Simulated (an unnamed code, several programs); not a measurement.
An 8-atom cell of CuI (R3m) from a materials database, relaxed with r2SCAN in the unnamed code (plane waves, PAW): the symmetry is R3m (No. 160, trigonal); a = 4.253 Å, c = 41.871 Å in the conventional setting, 27.33 Å³ an atom. Around Cu lie 4 I at 2.60–2.61 Å; around Cu lie 4 I at 2.61 Å; around I lie 4 Cu at 2.60–2.61 Å; around I lie 4 Cu at 2.61 Å. The cell was then scaled with its shape and fractional coordinates held, which makes it stiffer than a relaxed compression. The values are computed, spin-unpolarised, and not measurements.

| V (Å³/atom) | E (meV/atom) |
| --- | --- |
| 25.693 | 15.00 |
| 27.333 | 0.00 |
| 28.153 | 3.24 |
| 28.973 | 12.05 |

Task: Pass a cubic E = c₀ + c₁u + c₂u² + c₃u³, with u = V − 27.538 Å³, through these points.

Result: c₀ = 0.22, c₁ = +2.086, c₂ = 4.807, c₃ = -0.3605 (meV and Å³).

Task: Where is the minimum, and what bulk modulus follows?

Result: dE/du = 0 at u = -0.212, so V₀ = 27.33 Å³. B = V₀ d²E/dV² = 27.33 × (2c₂ + 6c₃u) = 27.33 × 10.072 = 275 meV/Å³, and 1 meV/Å³ is 0.16022 GPa: 44 GPa. A third-order Birch-Murnaghan fit to all five points gives 27.32 Å³ and 44 GPa.

Task: Predict the energy and the pressure at the withheld volume, 26.513 Å³.

Result: With u = -1.025: E ≈ 3.52 meV and P = −dE/dV ≈ +1.43 GPa. The run gives 3.47 meV and, from its stress, +1.42 GPa.

Run times: 5 of the runs behind this (r2SCAN single point; inputs of 8 atoms) needed 42 to 50 s of wall time each (median 45 s), on 2 threads of Intel Xeon at 2.6 GHz (Ice Lake). Launch command: `dft run input.yaml --threads 2 --pin off --max-ram 3686MiB --backend cpu --events-out ev --progress --plain --runs-dir out`. The hosts were shared, and the unnamed code was a development build.
